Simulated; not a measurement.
**Ba₂Cd: what symmetry allows forces and stress to be**

```yaml
crystal:
  lattice:
    - [-2.18192, 2.18192, 7.87740]
    - [2.18192, -2.18192, 7.87740]
    - [2.18192, 2.18192, -7.87740]
  atoms:
    - { symbol: Ba, position: [0.37806, 0.37806, 0.00000] }
    - { symbol: Ba, position: [0.62194, 0.62194, 0.00000] }
    - { symbol: Cd, position: [0.00000, 0.00000, 0.00000] }
```

The calculation used DFT PBE, scalar-relativistic, plane waves, PAW.

Settings: cutoff 420 eV, Γ-centred mesh 12×12×12 on the computed 3-atom cell, Gaussian smearing of 0.10 eV; no spin polarisation.

This distorted cell has space group I4/mmm, with 16 operations.

Q: Without a calculation: in which directions can each atom feel a force?

A: A force must be left unchanged by every operation that keeps its atom in place, so it lies in the space that those operations leave fixed. Atoms that the group maps onto each other feel forces of one size.
| atom | site symmetry | operations at the site | equivalent to atom | allowed force (Cartesian) |
| --- | --- | --- | --- | --- |
| Ba1 | 4mm | 8 | 1 | along (0.00, 0.00, 1.00) |
| Ba2 | 4mm | 8 | 1 | along (0.00, 0.00, 1.00) |
| Cd3 | 4/mmm | 16 | 3 | none |

That leaves 1 independent force component of 9. A relaxation in this cell that keeps the symmetry moves the atoms in these directions alone.

Q: And the stress tensor?

A: It must be invariant under the point group, which leaves 2 independent components: yz, xz, xy vanish; xx = yy.

Q: Do the computed values obey this?

A: Yes. Forces (eV/Å):
```
Ba1  0.000  0.000 -0.349
Ba2  0.000  0.000  0.349
Cd3  0.000  0.000  0.000
```

Stress (GPa, compression positive, xx yy zz yz xz xy): -0.48 -0.48 0.05 0.00 0.00 0.00. The program imposes the same operations on density, forces and stress, so this confirms the analysis and is no independent test of the calculation.

The PBE single point behind this (3 atoms in its input) took 61 s of wall time on one thread (processor not recorded). The command was `dft run input.yaml --threads 1 --pin off --max-ram 1331MiB --backend cpu --events-out ev --progress --plain --runs-dir out`. The program was a development build.
